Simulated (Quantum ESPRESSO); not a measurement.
A run of Quantum ESPRESSO 7.5:

File pw.in:

```
&CONTROL
  calculation = 'scf'
  prefix = 'pwscf'
  outdir = './tmp'
  pseudo_dir = './pseudo'
  tprnfor = .true.
  tstress = .true.
  disk_io = 'low'
/
&SYSTEM
  ibrav = 0
  celldm(1) = 8
  nat = 12
  ntyp = 2
  ecutwfc = 45
  ecutrho = 360
  nbnd = 43
  occupations = 'smearing'
  smearing = 'fd'
  degauss = 0.00367493
/
&ELECTRONS
  conv_thr = 2.4d-09
  electron_maxstep = 120
  mixing_beta = 0.5
/
ATOMIC_SPECIES
Si    28.0850 si_lda_v1.uspp.F.UPF
O     15.9990 o_lda_v1.2.uspp.F.UPF
CELL_PARAMETERS alat
  1.1973951693446   0.0000000000000   0.0000000000000
 -0.5986975846605   1.0369746350209   0.0000000000000
  0.0000000000000   0.0000000000000   2.0216499226685
ATOMIC_POSITIONS crystal
Si     0.3333333333    0.6666666667    0.4371258000
Si     0.3333333333    0.6666666667    0.0628742000
Si     0.6666666667    0.3333333333    0.5628742000
Si     0.6666666667    0.3333333333    0.9371258000
O      0.4212587450    0.0000000000    0.0000000000
O      0.3333333333    0.6666666667    0.2500000000
O      0.6666666667    0.3333333333    0.7500000000
O      0.0000000000    0.5787412550    0.5000000000
O      0.5787412550    0.5787412550    0.0000000000
O      0.5787412550    0.0000000000    0.5000000000
O      0.4212587450    0.4212587450    0.5000000000
O      0.0000000000    0.4212587450    0.0000000000
K_POINTS automatic
4 4 2 0 0 1
```

The input relax.in:

```
&CONTROL
  calculation = 'vc-relax'
  prefix = 'pwscf'
  outdir = './tmp'
  pseudo_dir = './pseudo'
  tprnfor = .true.
  tstress = .true.
  disk_io = 'low'
  nstep = 40
  forc_conv_thr = 0.0001
  etot_conv_thr = 1d-06
/
&SYSTEM
  ibrav = 0
  celldm(1) = 8
  nat = 12
  ntyp = 2
  ecutwfc = 45
  ecutrho = 360
  nbnd = 43
  occupations = 'smearing'
  smearing = 'fd'
  degauss = 0.00367493
/
&ELECTRONS
  conv_thr = 2.4d-09
  electron_maxstep = 120
  mixing_beta = 0.5
/
&IONS
  ion_dynamics = 'bfgs'
/
&CELL
  cell_dynamics = 'bfgs'
  press = 0
  press_conv_thr = 0.2
/
ATOMIC_SPECIES
Si    28.0850 si_lda_v1.uspp.F.UPF
O     15.9990 o_lda_v1.2.uspp.F.UPF
CELL_PARAMETERS alat
  1.1973951693444  -0.0000000000068   0.0000000000000
 -0.5986975846663   1.0369746350244   0.0000000000000
  0.0000000000000   0.0000000000000   2.0216499226685
ATOMIC_POSITIONS crystal
Si     0.3333333334    0.6666666668    0.4371258000
Si     0.3333333334    0.6666666668    0.0628742000
Si     0.6666666668    0.3333333334    0.5628742000
Si     0.6666666668    0.3333333334    0.9371258000
O      0.4212587451    0.0000000001    0.0000000000
O      0.3333333334    0.6666666668    0.2500000000
O      0.6666666668    0.3333333334    0.7500000000
O      0.0000000001    0.5787412551    0.5000000000
O      0.5787412551    0.5787412551    0.0000000000
O      0.5787412551    0.0000000001    0.5000000000
O      0.4212587451    0.4212587451    0.5000000000
O      0.0000000001    0.4212587451    0.0000000000
K_POINTS automatic
4 4 2 0 0 1
```

Contents of scf2.in:

```
&CONTROL
  calculation = 'scf'
  prefix = 'pwscf'
  outdir = './tmp'
  pseudo_dir = './pseudo'
  tprnfor = .true.
  tstress = .true.
  disk_io = 'low'
/
&SYSTEM
  ibrav = 0
  celldm(1) = 8
  nat = 12
  ntyp = 2
  ecutwfc = 45
  ecutrho = 360
  nbnd = 43
  occupations = 'fixed'
/
&ELECTRONS
  conv_thr = 1d-13
  electron_maxstep = 120
  mixing_beta = 0.5
  startingpot = 'file'
  startingwfc = 'file'
/
ATOMIC_SPECIES
Si    28.0850 si_lda_v1.uspp.F.UPF
O     15.9990 o_lda_v1.2.uspp.F.UPF
CELL_PARAMETERS alat
  1.1799483073977  -0.0000000000068   0.0000000000000
 -0.5899741536930   1.0218652093623   0.0000000000000
  0.0000000000000   0.0000000000000   2.0192806665164
ATOMIC_POSITIONS crystal
Si     0.3333333335    0.6666666669    0.4369758954
Si     0.3333333335    0.6666666669    0.0630241046
Si     0.6666666669    0.3333333335    0.5630241046
Si     0.6666666669    0.3333333335    0.9369758954
O      0.4071062901    0.0000000002    0.0000000000
O      0.3333333335    0.6666666669    0.2500000000
O      0.6666666669    0.3333333335    0.7500000000
O      0.0000000002    0.5928937103    0.5000000000
O      0.5928937103    0.5928937103    0.0000000000
O      0.5928937103    0.0000000002    0.5000000000
O      0.4071062901    0.4071062901    0.5000000000
O      0.0000000002    0.4071062901    0.0000000000
K_POINTS automatic
4 4 2 0 0 1
```

The input ph.in:

```
phonons of SiO2
&INPUTPH
  prefix = 'pwscf'
  outdir = './tmp'
  tr2_ph = 1d-18
  fildyn = 'dyn'
  niter_ph = 90
  alpha_mix(1) = 0.7
  epsil = .true.
/
0.0000000000 0.0000000000 0.0000000000
```

The input dynmat.in:

```
&INPUT
  fildyn = 'dyn'
  asr = 'crystal'
  lperm = .true.
  filout = 'dynmat.disp'
  fileig = 'dynmat.eig'
/
```

Contents of dynmat_lo.in:

```
&INPUT
  fildyn = 'dyn'
  asr = 'crystal'
  filout = 'dynmat_lo.disp'
  fileig = 'dynmat_lo.eig'
  q(1) = 0
  q(2) = 0
  q(3) = 1
/
```

Potentials or basis: GBRV 1.5 LDA.

The run is started by

```bash
$ OMP_NUM_THREADS=1 mpirun -n 4 pw.x -nk 2 -in pw.in > pw.out
$ OMP_NUM_THREADS=1 mpirun -n 4 pw.x -nk 2 -in relax.in > relax.out
$ OMP_NUM_THREADS=1 mpirun -n 4 pw.x -nk 2 -in scf2.in > scf2.out
$ OMP_NUM_THREADS=1 mpirun -n 4 ph.x -nk 2 -in ph.in > ph.out
$ OMP_NUM_THREADS=1 mpirun -n 1 dynmat.x -in dynmat.in > dynmat.out
$ OMP_NUM_THREADS=1 mpirun -n 1 dynmat.x -in dynmat_lo.in > dynmat_lo.out
```

Hardware: 4 MPI ranks on Intel(R) Xeon(R) 6975P-C (Granite Rapids) (shared host).

Q: Estimate the wall time of this run.

A: It took 20 min on 4 MPI ranks on Intel(R) Xeon(R) 6975P-C (Granite Rapids), on a shared host, peak memory 0.84 GiB a rank. Counts: scf iterations 130, k pools 2, bands 43, ion steps 15, k points 4, g dense 148195.
